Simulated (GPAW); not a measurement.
Something may be wrong with this GPAW 26.7.0 calculation of LuP.

File run.py:

```python
import numpy as np
import spglib
from ase import Atoms
from ase.dft.bandgap import bandgap
from ase.io import read, write
from gpaw import GPAW, PW
from gpaw.response.df import DielectricFunction

atoms = read('LuP.cif')
cell, positions, numbers = spglib.find_primitive(
    (atoms.cell[:], atoms.get_scaled_positions(), atoms.numbers), symprec=1e-4)
atoms = Atoms(numbers, cell=cell, scaled_positions=positions, pbc=True)

calc = GPAW(mode=PW(600),
            xc='LDA',
            kpts={'size': (4, 4, 4), 'gamma': True},
            occupations={'name': 'fermi-dirac', 'width': 0.05},
            nbands=29,
            convergence={'density': 1e-06},
            maxiter=60,
            txt='gpaw.txt')
atoms.calc = calc
energy = atoms.get_potential_energy()
calc.write('gs.gpw')
write('result.traj', atoms)
print(f'Energy: {energy:.6f} eV')
print('Fermi level:', round(calc.get_fermi_level(), 4), 'eV')
print(f'Gap: {bandgap(calc)[0]:.4f} eV, direct: {bandgap(calc, direct=True)[0]:.4f} eV')

dense = calc.fixed_density(kpts={'size': (5, 5, 5), 'gamma': True},
                           nbands=53, convergence={'bands': 47},
                           update_fermi_level=True, txt='dense.txt')
dense.write('dense.gpw', mode='all')

df = DielectricFunction('dense.gpw', frequencies={'type': 'nonlinear', 'domega0': 0.1, 'omega2': 10},
                        eta=0.1, ecut=50, nbands=47, txt='df.txt')
for i, q_c in enumerate([[0.0, 0.0, 0.4], [0.0, 0.0, 0.6]]):
    eels0, eels = df.get_eels_spectrum(xc='bootstrap', q_c=q_c, filename=f'eels_{i}.csv')
    q = np.linalg.norm(2 * np.pi * np.array(q_c) @ atoms.cell.reciprocal())
    w = df.get_frequencies()
    print(f'|q| = {q:.4f} 1/A: loss peak at {w[eels[w < 45].argmax()]:.3f} eV (below 45 eV)')
```

Contents of LuP.cif:

```cif
data_LuP
_cell_length_a 5.52371497
_cell_length_b 5.52371497
_cell_length_c 5.52371497
_cell_angle_alpha 90.00000000
_cell_angle_beta 90.00000000
_cell_angle_gamma 90.00000000
_space_group_name_H-M_alt 'Fm-3m'
_space_group_name_Hall '-F 4 2 3'
_space_group_IT_number 225
loop_
_space_group_symop_operation_xyz
'x,y,z'
'-x,-y,-z'
'-y,x,z'
'y,-x,-z'
'-x,-y,z'
'x,y,-z'
'y,-x,z'
'-y,x,-z'
'x,-y,-z'
'-x,y,z'
'-y,-x,-z'
'y,x,z'
'-x,y,-z'
'x,-y,z'
'y,x,-z'
'-y,-x,z'
'z,x,y'
'-z,-x,-y'
'z,-y,x'
'-z,y,-x'
'z,-x,-y'
'-z,x,y'
'z,y,-x'
'-z,-y,x'
'-z,x,-y'
'z,-x,y'
'-z,-y,-x'
'z,y,x'
'-z,-x,y'
'z,x,-y'
'-z,y,x'
'z,-y,-x'
'y,z,x'
'-y,-z,-x'
'x,z,-y'
'-x,-z,y'
'-y,z,-x'
'y,-z,x'
'-x,z,y'
'x,-z,-y'
'-y,-z,x'
'y,z,-x'
'-x,-z,-y'
'x,z,y'
'y,-z,-x'
'-y,z,x'
'x,-z,y'
'-x,z,-y'
'x,y+1/2,z+1/2'
'-x,-y+1/2,-z+1/2'
'-y,x+1/2,z+1/2'
'y,-x+1/2,-z+1/2'
'-x,-y+1/2,z+1/2'
'x,y+1/2,-z+1/2'
'y,-x+1/2,z+1/2'
'-y,x+1/2,-z+1/2'
'x,-y+1/2,-z+1/2'
'-x,y+1/2,z+1/2'
'-y,-x+1/2,-z+1/2'
'y,x+1/2,z+1/2'
'-x,y+1/2,-z+1/2'
[... 41 lines left out ...]
'y+1/2,-x,z+1/2'
'-y+1/2,x,-z+1/2'
'x+1/2,-y,-z+1/2'
'-x+1/2,y,z+1/2'
'-y+1/2,-x,-z+1/2'
'y+1/2,x,z+1/2'
'-x+1/2,y,-z+1/2'
'x+1/2,-y,z+1/2'
'y+1/2,x,-z+1/2'
'-y+1/2,-x,z+1/2'
'z+1/2,x,y+1/2'
'-z+1/2,-x,-y+1/2'
'z+1/2,-y,x+1/2'
'-z+1/2,y,-x+1/2'
'z+1/2,-x,-y+1/2'
'-z+1/2,x,y+1/2'
'z+1/2,y,-x+1/2'
'-z+1/2,-y,x+1/2'
'-z+1/2,x,-y+1/2'
'z+1/2,-x,y+1/2'
'-z+1/2,-y,-x+1/2'
'z+1/2,y,x+1/2'
'-z+1/2,-x,y+1/2'
'z+1/2,x,-y+1/2'
'-z+1/2,y,x+1/2'
'z+1/2,-y,-x+1/2'
'y+1/2,z,x+1/2'
'-y+1/2,-z,-x+1/2'
'x+1/2,z,-y+1/2'
'-x+1/2,-z,y+1/2'
'-y+1/2,z,-x+1/2'
'y+1/2,-z,x+1/2'
'-x+1/2,z,y+1/2'
'x+1/2,-z,-y+1/2'
'-y+1/2,-z,x+1/2'
'y+1/2,z,-x+1/2'
'-x+1/2,-z,-y+1/2'
'x+1/2,z,y+1/2'
'y+1/2,-z,-x+1/2'
'-y+1/2,z,x+1/2'
'x+1/2,-z,y+1/2'
'-x+1/2,z,-y+1/2'
'x+1/2,y+1/2,z'
'-x+1/2,-y+1/2,-z'
'-y+1/2,x+1/2,z'
'y+1/2,-x+1/2,-z'
'-x+1/2,-y+1/2,z'
'x+1/2,y+1/2,-z'
'y+1/2,-x+1/2,z'
'-y+1/2,x+1/2,-z'
'x+1/2,-y+1/2,-z'
'-x+1/2,y+1/2,z'
'-y+1/2,-x+1/2,-z'
'y+1/2,x+1/2,z'
'-x+1/2,y+1/2,-z'
'x+1/2,-y+1/2,z'
'y+1/2,x+1/2,-z'
'-y+1/2,-x+1/2,z'
'z+1/2,x+1/2,y'
'-z+1/2,-x+1/2,-y'
'z+1/2,-y+1/2,x'
'-z+1/2,y+1/2,-x'
'z+1/2,-x+1/2,-y'
'-z+1/2,x+1/2,y'
'z+1/2,y+1/2,-x'
'-z+1/2,-y+1/2,x'
'-z+1/2,x+1/2,-y'
'z+1/2,-x+1/2,y'
'-z+1/2,-y+1/2,-x'
'z+1/2,y+1/2,x'
'-z+1/2,-x+1/2,y'
'z+1/2,x+1/2,-y'
'-z+1/2,y+1/2,x'
'z+1/2,-y+1/2,-x'
'y+1/2,z+1/2,x'
'-y+1/2,-z+1/2,-x'
'x+1/2,z+1/2,-y'
'-x+1/2,-z+1/2,y'
'-y+1/2,z+1/2,-x'
'y+1/2,-z+1/2,x'
'-x+1/2,z+1/2,y'
'x+1/2,-z+1/2,-y'
'-y+1/2,-z+1/2,x'
'y+1/2,z+1/2,-x'
'-x+1/2,-z+1/2,-y'
'x+1/2,z+1/2,y'
'y+1/2,-z+1/2,-x'
'-y+1/2,z+1/2,x'
'x+1/2,-z+1/2,y'
'-x+1/2,z+1/2,-y'
loop_
_atom_site_label
_atom_site_type_symbol
_atom_site_symmetry_multiplicity
_atom_site_Wyckoff_symbol
_atom_site_fract_x
_atom_site_fract_y
_atom_site_fract_z
_atom_site_occupancy
Lu1 Lu 4 a 0.0000000000 0.0000000000 0.0000000000 1
P1 P 4 b 0.5000000000 0.0000000000 0.0000000000 1
```

Potentials or basis: the program's PAW data sets (release 1.2.1) made for this functional, pw.

The run is started by

```sh
$ OMP_NUM_THREADS=1 python run.py
```

gpaw.txt:

```text
__  _  _
 | _ |_)|_||  |
 |__||  | ||/\| - 26.7.0

Input parameters:
  mode=PW(ecut=600.0),
  convergence={'density': 1e-06},
  kpts=MonkhorstPack(size=(4, 4, 4), gamma=True),
  maxiter=60,
  nbands=29,
[... 247 lines left out ...]
|         13 |         8.650 |     0.000 |
|         14 |         8.650 |     0.000 |
|         15 |         9.537 |     0.000 |
|         16 |         9.537 |     0.000 |
|         17 |         9.537 |     0.000 |
|         18 |        10.403 |     0.000 |
|         19 |        10.403 |     0.000 |
|        ... |               |           |
|         28 |        26.994 |     0.000 |

No gap
No difference between direct/indirect transitions
# Writing to gs.gpw (mode='')
```

On the terminal:

```text
Energy: -13.801694 eV
Fermi level: 7.8731 eV
Gap: 0.0000 eV, direct: 0.0000 eV
Traceback (most recent call last):
  File "run.py", line 38, in <module>
  File "response/df.py", line 777, in get_eels_spectrum
  File "response/df.py", line 654, in get_inverse_dielectric_function
  File "response/df.py", line 616, in get_chi0_dyson_eqs
  File "response/density_kernels.py", line 35, in from_functional
ValueError: Invalid functional for the density-density xc kernel:bootstrap
```

**Question.** How did it end, and where is the flaw?

**Answer.** The program refused the input. The input holds a flaw that was put in on purpose: kernel name that the code doesn't know.

Timing: the GPAW run behind this (2 atoms in its input) lasted 41 s of wall time on one thread of Arm Neoverse V1. The host was shared with other jobs.
